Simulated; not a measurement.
CrB4:

```
Cr B
1.0
    -1.43585    2.37410    2.68794
     1.43585   -2.37410    2.68794
     1.43585    2.37410   -2.68794
Cr B
1 4
Direct
  0.00000 0.00000 0.00000
  0.53740 0.34410 0.19330
  0.46260 0.65590 0.80670
  0.84920 0.65590 0.19330
  0.15080 0.34410 0.80670
```

The cell isn't the ideal one: strained by -2 %.

Below is the output of the program for this cell. Logs are shortened: lines on timing, memory, paths and dates and some standing lists are left out, and cuts for length are marked.

```text
Warning: RAYON_NUM_THREADS=2 ignored (pool sized by the plan → 2); use --threads N
Engine: dft, aarch64-unknown-linux-gnu
Pseudopotentials: kind: paw
Pseudopotential: Cr, paw, valence charge 14, recommended cutoff 420 eV (normal), Cr.paw
Pseudopotential: B, paw, valence charge 3, recommended cutoff 420 eV (normal), B.paw
Functional definition: PBE
  parameter kappa = 0.804
  parameter beta = 0.06672455060314922
  exchange = pbe_x(kappa = kappa, mu = beta*pi^2/3)
  correlation = pbe_c(beta = beta)
Crystal: 5 atoms, lattice volume = 36.651 Å³
Basis set: ecut = 420 eV, 731 PW (Γ), exchange–correlation on 54×54×54 points (8 copies of the dense FFT grid, shifted against one another)
Bands: 20, of which v1, the nominal top of the filled ones, is band 13 counted from 1 (12 counted from 0)
Symmetry: 8 space group operations
Space group: Immm (ITA 71), of the structure as read, at distance tolerance 3.3e-5 Å
Magnetic group: BNS 71.533 (UNI 631), of the structure as read, at distance tolerance 3.3e-5 Å
k-points: 95 of 512
Non-local potential: Cr, projectors of the file, l = 0: 3, l = 1: 2, l = 2: 3, l = 3: 1
Non-local potential: B, projectors of the file, l = 0: 2, l = 1: 2, l = 2: 1
PAW form: soft (Blöchl's): semilocal exchange-correlation on the pseudo side does not see the compensation charge
PAW one-centre angular grid: Cr, 590 points (default); XC on 64 Gauss nodes
PAW one-centre angular grid: B, 110 points (default); XC on 64 Gauss nodes
Initial density: superposition of atomic densities (chi_scale 0.1, normalization cell)
Starting moments: Σ|m| = 3 μB on 1 of 5 sites
Initial wavefunctions: pseudopotential atomic-orbital guess
Functional: x = pbe(κ = 0.804, μ = 0.2195149727645171), c = pbe(β = 0.06672455060314922)
SCF iter   1: F=—  HF=-4010.322922 eV  |F-HF|=—  |Δ(HF+E_count)|=         —  Δρ=2.38e-1 (↑2.38e-1 ↓6.10e-2)  dr2=2.59e1  dr2_m=5.18e0  M=0.079 μB ∫|m|=0.361 μB  β_m=0.30  ethr=3.10e-3  ⟨swp⟩=5.9  Hψ=17204  notcnv=0
Mixer restart at iter 1: flushing history
preconditioner: auto → Kerker (q_TF=auto, 2.577 Å⁻¹)  [metal: Δε(μ)=0.027 eV  Ē_g=11.139 eV  σ=0.050 eV  W_gap=0.14  n_scr=14 (ndim 8)  ℏωp=26.0 eV  f_vac=0.000  D(μ)=0.50/eV (n_scr^D=0)]
spin=Collinear: Kerker preconditioning applied to the charge; magnetization (m = ρ↑ − ρ↓) channel mixes plain (no charge-response kernel on spin).
[... 15 lines left out ...]
Magnetization: -0.0000 μB (13.0000 up, 13.0000 down)
Absolute magnetization: 0.0000 μB (∫|ρ↑−ρ↓|, with the PAW one-centre terms)
Spin contamination: 0.0000 ħ² per cell (⟨S²⟩ above its minimum at these occupations)
Per-site moments (μB) at R_I (Å): [(-5.198340789659371e-7, 0.8518225738953921), (4.0196966432099235e-8, 0.6914332748400001), (4.019696641369166e-8, 0.6914332748400002), (4.019696643061756e-8, 0.6914332748400001), (4.019696642517845e-8, 0.6914332748400002)]
Free energy (F): -4002.876898 eV
Harris-Foulkes:  -4002.876898 eV  (|F-HF|=2.06e-9)
Internal energy: -4002.871003 eV  (E = F + TS)
E sigma→0 (E₀):  -4002.873951 eV
Entropy (-TS):   -0.005896 eV (-1.179 meV/atom)
Fermi energy:    13.873718 eV
--- Per-component energies (eV) ---
  E_band       = -139.740324
  E_kinetic    = 545.239505
  E_local      = -1782.580335  (includes V_loc(G=0)·N_el)
  E_nonlocal   = 124.205081
  E_hartree    = 779.853548
  E_xc         = -271.802512
  E_vxc        = -335.658278  (∫ρ·V_xc dr)
  E_paw        = -1509.738003  (= ΣΔE_a)
  E_vpaw       = -250.656270  (= ΣTr[D̂ρ^β])
  E_aug_tail   = 0.000376  (compensation charges beyond the density's cutoff)
  E_ewald      = -1888.048662
  E_smearing   = -0.005896  (= −TS)
  E_closure    = 0.000000  (closes the sum)
  Σ components = -4002.876898   (vs F -4002.876898, Δ=0.00e0)
--- Forces (eV/Å), atoms counted from 1 ---
  atom   1  Cr     0.00000000     0.00000000    -0.00000000
  atom   2  B      0.00000000     0.24883150    -0.53486311
  atom   3  B      0.00000000    -0.24883150     0.53486311
  atom   4  B      0.00000000     0.24883150     0.53486311
  atom   5  B      0.00000000    -0.24883150    -0.53486311
  max |Σ_I F_I| component: 2.22e-16 eV/Å
--- Stress (GPa, compression-positive) ---
       -4.055507       0.000000       0.000000
        0.000000       0.292577       0.000000
        0.000000       0.000000      20.974490
  P = ⅓ Tr σ = 5.7372 GPa (57.372 kbar)
--- Band table (eV; the first three rows and the last of 190) ---
  k-point 0 ↑: bands = ["-57.6925", "-29.0954", "-29.0910", "-29.0727", "-0.7497", "5.8511", "7.8611", "8.9280", "8.9818", "9.3611", "11.1314", "11.4869", "13.0605", "17.2955", "17.9460", "18.0309", "18.3211", "19.0558", "19.4951", "19.8899"]
  k-point 1 ↑: bands = ["-57.6901", "-29.1167", "-29.0928", "-29.0710", "-0.4284", "5.8134", "7.2715", "9.1214", "9.3543", "9.8769", "10.8657", "10.9268", "12.7410", "16.7606", "17.2262", "17.4463", "17.5982", "19.2717", "20.2394", "20.4379"]
  k-point 2 ↑: bands = ["-57.6844", "-29.1784", "-29.0866", "-29.0668", "0.4971", "5.8529", "6.4733", "9.3301", "9.6573", "9.7650", "10.1730", "10.4085", "12.6052", "15.6972", "15.8565", "17.2536", "17.6318", "19.4771", "20.3481", "21.5974"]
  k-point 94 ↓: bands = ["-57.6918", "-29.1050", "-29.0949", "-29.0874", "2.7353", "3.3398", "4.3634", "5.7320", "11.4297", "11.6018", "12.2055", "13.1695", "13.9445", "13.9473", "14.5934", "16.8273", "17.0734", "22.1053", "23.4143", "23.7354"]
```

Task: Write the input and the command behind it.

Result: Single point with PBE, collinear spin, ferromagnetic start. The files as run (others can give the same):

input.yaml
```yaml
crystal:
  lattice:
    - [-1.43585, 2.3741, 2.687944]
    - [1.43585, -2.3741, 2.687944]
    - [1.43585, 2.3741, -2.687944]
  atoms:
    - { symbol: Cr, position: [0.0, 0.0, 0.0], spin: 3.0 }
    - { symbol: B, position: [0.5374, 0.3441, 0.1933] }
    - { symbol: B, position: [0.4626, 0.6559, 0.8067] }
    - { symbol: B, position: [0.8492, 0.6559, 0.1933] }
    - { symbol: B, position: [0.1508, 0.3441, 0.8067] }
hamiltonian:
  xc: pbe
  pseudopotentials: { kind: paw }
magnetization:
  spin_polarized: true
kpoints:
  mp_grid: { grid: [8, 8, 8] }
scf:
  occupations: { method: fermi_dirac, width: 0.05 }
output:
  forces: true
  stress: true
  eigenvalues: true
```

Potentials or basis: built-in PAW.
The run is started by
```console
$ dft run input.yaml --threads 2 --pin off --max-ram 5632MiB --backend cpu --events-out ev --progress --plain --runs-dir out
```

Caveat: the starting moments collapsed, and a magnetic state may lie lower; the pressure holds a Pulay correction of +0.3 GPa for the finite cutoff; the starting moments weren't kept.

Time and hardware: the PBE single point behind this (5 atoms in its input) needed 5.2 s of wall time on 2 threads of Arm Neoverse V2, with a peak memory of 0.4 GiB. The host was shared with other jobs. The program was a development build.
